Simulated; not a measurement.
**LiB under changes of volume**

One of the cells (10.775 Å³/atom); the others are scaled copies at fixed shape and fractional positions:

```xyz
4
Lattice="4.0097 0.0000 0.0000 -2.0049 3.4725 0.0000 0.0000 0.0000 3.0954" Properties=species:S:1:pos:R:3 pbc="T T T"
B     0.0000    0.0000    2.3215
B     0.0000    0.0000    0.7738
Li    2.0049    1.1575    2.3215
Li    0.0000    2.3150    0.7738
```

The cell comes from a database or a generator and needn't be the stable form of this composition.

```yaml
Program: an electronic-structure code
Functional: PBE
Potentials_or_basis: built-in PAW
Cutoff: "420 eV (not typed: the program's choice for these potentials)"
k_mesh: 8 × 8 × 9
Occupations: fermi-dirac, width 0.05 eV
Spin: no spin polarisation
```

```tsv
volume (Å³/atom)	energy over the lowest point (meV/atom)	pressure (GPa)
10.128	15.42	6.8
10.344	7.69	4.7
10.559	2.68	2.8
10.775	0.19	1.0
10.990	0.00	-0.7
11.206	?	?
11.421	5.78	-3.5
```

Problem. What does the run at 11.206 Å³/atom give?

Solution. Energy over the lowest point 1.92 meV/atom; pressure -2.2 GPa.

Worked out: A Birch-Murnaghan fit of order 3 (a polynomial in V^(-2/3)) to the other rows has its minimum at 10.90 Å³/atom with B0 = V·E''(V) = 82 GPa and B' = 3.3 at fixed shape and positions, which overstates the stiffness. It gives 1.92 meV/atom at 11.206 Å³/atom, against the run's 1.92, and -dE/dV = -2.2 GPa, against -2.2.

Energies are extrapolated to zero smearing.

Time and hardware: 7 timed runs behind this (PBE single point; inputs of 4 atoms) needed 0.99 to 1.6 s of wall time each (median 1.4 s), on 2 threads of Intel Xeon at 2.7 GHz. Launch command: `dft run input.yaml --threads 2 --pin off --max-ram 5120MiB --backend cpu --events-out ev --progress --plain --runs-dir out`. The hosts were shared with other jobs. The program was a development build.
